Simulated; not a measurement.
RbMgF3 (Pm-3m) under strain

RbMgF3 (Pm-3m) from a database structure, relaxed with r2SCAN in a plane-wave code. The symmetry is Pm-3m (No. 221, cubic); conventional cell a = 4.059 Å, 13.38 Å³ an atom. Rb is surrounded by 12 F at 2.87 Å; Mg is surrounded by 6 F at 2.03 Å; F is surrounded by 2 Mg at 2.03 Å and 4 Rb at 2.87 Å.

The axes x, y and z are those of this cell:
```yaml
crystal:
  lattice:
    - [4.05938, 0.00000, 0.00000]
    - [0.00000, 4.05938, 0.00000]
    - [0.00000, 0.00000, 4.05938]
  atoms:
    - { symbol: Rb, position: [0.00000, 0.00000, 0.00000] }
    - { symbol: Mg, position: [0.50000, 0.50000, 0.50000] }
    - { symbol: F, position: [0.00000, 0.50000, 0.50000] }
    - { symbol: F, position: [0.50000, 0.00000, 0.50000] }
    - { symbol: F, position: [0.50000, 0.50000, 0.00000] }
```

Unstrained: With PBE the valence top lies at R and the conduction bottom at Γ, 7.347 eV higher; the smallest vertical gap, at Γ, is 7.517 eV. r2SCAN gives an indirect gap of 8.318 eV, from R to Γ; the least direct gap is 8.481 eV at Γ. With HSE06 the valence top lies at R and the conduction bottom at Γ, 9.608 eV higher; the smallest vertical gap, at Γ, is 9.737 eV. Meshes: PBE 6×6×6, r2SCAN 6×6×6, HSE06 4×4×4. Strains are changes of length per length, and xy shears are angles. After each strain the atoms were relaxed again with r2SCAN in this cell and within any symmetry left, so distortions that break it or need a larger cell weren't tested; points keep the names that they have in the unstrained zone. Calculated for a static, non-magnetic cell.

Changes of the least gap in eV (an overlap counts as a negative gap):
```tsv
strain	volume change (%)	space group	PBE	r2SCAN	HSE06	energy rise, r2SCAN (meV/atom)
uniaxial +4.6 % along y	+4.6	P4/mmm	-0.373	-0.389	-0.397	10.1
xy shear, engineering strain (angle) +4.23 %	0.0	Cmmm	-0.028	-0.030	-0.029	4.1
biaxial -0.81 % in x and y, z held	-1.6	P4/mmm	+0.132	+0.138	+0.141	1.1
```

Uniaxial +4.6 % along y, other directions held. HSE06: the gap goes from 9.608 to 9.211 eV (-0.397 eV). Stress change with r2SCAN, compression positive: xx -1.93, yy -4.91, zz -1.93 GPa.

Xy shear, engineering strain (angle) +4.23 %. HSE06: the gap goes from 9.608 to 9.579 eV (-0.029 eV). Stress change with r2SCAN, compression positive: xx +0.12, yy +0.12, zz +0.02, xy -2.31 GPa.

Biaxial -0.81 % in x and y, z held. HSE06: the gap goes from 9.608 to 9.749 eV (+0.141 eV). Stress change with r2SCAN, compression positive: xx +1.55, yy +1.55, zz +0.80 GPa.

The runs are scalar-relativistic, without spin-orbit coupling.

The meshes of the hybrids are coarse, so their gaps aren't converged to the digits shown.

Wall-clock times with 5 atoms in the input: PBE single point (4 runs), 0.79 to 1.8 s each; r2SCAN single point (4 runs), 1.7 to 3.3 s each; HSE06 single point (4 runs), 14 to 22 s each. They ran on 4 threads of Arm Neoverse V2. Launch command: `dft run input.yaml --threads 4 --pin off --max-ram 4608MiB --backend cpu --events-out ev --progress --plain --runs-dir out`. Each time covers all that its run computed. The hosts were shared with other jobs. The program was a development build.
